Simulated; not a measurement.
I need a single point of BaLaMgTaO6, space group F-43m. Use the DFT code, driven from Python. Use: PBE, PAW, cutoff 420 eV, 4×4×4 k-points, fixed occupations.

```
CELL_PARAMETERS angstrom
0.00000 4.06270 4.06270
4.06270 0.00000 4.06270
4.06270 4.06270 0.00000
ATOMIC_POSITIONS crystal
Ba 0.25000 0.25000 0.25000
La 0.75000 0.75000 0.75000
Mg 0.00000 0.00000 0.00000
Ta 0.50000 0.50000 0.50000
O 0.74553 0.25446 0.25446
O 0.74553 0.25446 0.74553
O 0.25446 0.25446 0.74553
O 0.74553 0.74553 0.25446
O 0.25446 0.74553 0.25446
O 0.25446 0.74553 0.74553
```

`scf.py`:
```python
"""SCF run for BaLaMgTaO6."""

from collections import Counter
import json

import dft as az
import numpy as np

FILLING = "Fixed"
CUTOFF = 420


def main() -> None:
    lattice = az.Lattice.of(
        [0.0, 4.062703, 4.062703],
        [4.062703, 0.0, 4.062703],
        [4.062703, 4.062703, 0.0],
    )
    sites = [
        ("Ba", [0.25, 0.25, 0.25]),
        ("La", [0.75, 0.75, 0.75]),
        ("Mg", [0.0, 0.0, 0.0]),
        ("Ta", [0.5, 0.5, 0.5]),
        ("O", [0.745535, 0.254465, 0.254465]),
        ("O", [0.745535, 0.254465, 0.745535]),
        ("O", [0.254465, 0.254465, 0.745535]),
        ("O", [0.745535, 0.745535, 0.254465]),
        ("O", [0.254465, 0.745535, 0.254465]),
        ("O", [0.254465, 0.745535, 0.745535]),
    ]
    cell = az.Crystal(lattice=lattice)
    for symbol, position in sites:
        cell = cell.atom(symbol, position)

    # functional, basis and sampling
    calculation = (
        cell.calculation()
        .occupations(FILLING)
        .functional(az.Functional.PBE)  # level of theory
        .kpoints(4)
        .basis(CUTOFF)  # plane waves up to this kinetic energy
        .density()  # keep the density on its grid
        .band_table()  # levels at the mesh points
        .forces()
    )
    done = calculation.run(events_out="events.ndjson")
    report = done.report
    with open("events.ndjson") as stream:
        kinds = Counter(json.loads(line)["event"] for line in stream)
    print("events:", {kind: kinds[kind] for kind in ("scf_iter", "scf_done", "notice", "finished")})

    print("%-22s %14.5f eV" % ("F = E - TS", report["free_energy_ev"]))
    print("%-22s %14.5f eV" % ("E", report["internal_energy_ev"]))
    print("%-22s %14.5f eV" % ("Harris-Foulkes", report["harris_foulkes_ev"]))
    print("%-22s %14.5f eV" % ("Fermi level", report["fermi_energy_ev"]))

    rho = done.density()
    total = sum(ch.density_e_per_ang3 for ch in rho.channels[:2]) if len(rho.channels) < 3 else rho.channels[0].density_e_per_ang3
    print("grid", rho.dims, "electrons", round(float(total.mean() * rho.cell_volume_ang3), 4))
    print(f"density range {total.min():.4f} to {total.max():.4f} e/A^3")
    print(np.array2string(total[:: max(rho.dims[0] // 8, 1), :: max(rho.dims[1] // 8, 1), 0], precision=3, suppress_small=True))

    terms = report["components"]
    print({name: round(terms[name], 3) for name in ("e_kinetic", "e_hartree", "e_xc", "e_local", "e_nonlocal")})

    gap = None if "band_edges_ev" not in report else report["band_edges_ev"][1] - report["band_edges_ev"][0]
    print("gap on the k mesh:", "withheld (metal, or smearing too wide to tell)" if gap is None else f"{gap:.3f} eV")
    print("lowest empty less highest filled band, by band count:", round(report["gap_by_band_count_ev"], 3), "eV")

    if done.unlabelled_reasons:
        print("not a label:", done.unlabelled_reasons)
    else:
        print(done.training_frame().splitlines()[0], "atoms in the frame")


if __name__ == "__main__":
    main()
```

`python scf.py` gives:
```text
events: {'scf_iter': 7, 'scf_done': 1, 'notice': 3, 'finished': 1}
F = E - TS               -27475.71146 eV
E                        -27475.71146 eV
Harris-Foulkes           -27475.71146 eV
Fermi level                  10.06403 eV
grid (40, 40, 40) electrons 80.0
density range 0.0342 to 31.4305 e/A^3
[[31.43   0.482  0.103  0.061  0.034  0.061  0.103  0.482]
 [ 0.482  0.131  0.125  0.088  0.088  0.125  0.131  0.482]
 [ 0.103  0.125  0.178  0.309  0.178  0.125  0.103  0.134]
 [ 0.061  0.088  0.309  0.309  0.088  0.061  0.132  0.132]
 [ 0.034  0.088  0.178  0.088  0.034  0.083  0.173  0.083]
 [ 0.061  0.125  0.125  0.061  0.083  0.282  0.282  0.083]
 [ 0.103  0.131  0.103  0.132  0.173  0.282  0.173  0.132]
 [ 0.482  0.482  0.134  0.132  0.083  0.083  0.132  0.134]]
{'e_kinetic': 1853.851, 'e_hartree': 1728.67, 'e_xc': -1002.251, 'e_local': -4746.357, 'e_nonlocal': 549.885}
gap on the k mesh: 3.015 eV
lowest empty less highest filled band, by band count: 3.015 eV
10 atoms in the frame
```

What to keep in mind:
- Absolute energies stand on the zero of these potentials, so only differences at equal settings mean something. A total without «per atom» is that of the cell as typed.
- Spin is left out of this run.
- Semilocal gaps usually lie well under measured ones.
- The energy terms are those on the plane-wave grid, with the one-centre PAW part apart; the terms shown are only some of the summands, so they needn't add up to F.
- The Fermi level of a run with fixed occupations marks the highest occupied state on its mesh, not mid-gap.
- An absolute Fermi energy rests on an arbitrary zero of the periodic potential and has no direct meaning.
- Semilocal functionals put the empty 4f levels of La too low, which can move the conduction edge.
- The fields are valence quantities on the plane-wave grid; their values near the nuclei depend on the potentials.
- This cell is a computed structure, which may not be the phase found in nature.
- Levels are Kohn-Sham eigenvalues on this mesh, without spin-orbit coupling.
- Timing: 5.2 s on 1 thread of Arm Neoverse V2, on a shared host, peak memory 0.47 GiB.

(Lines on the test bed's own set-up are left out of the output.)
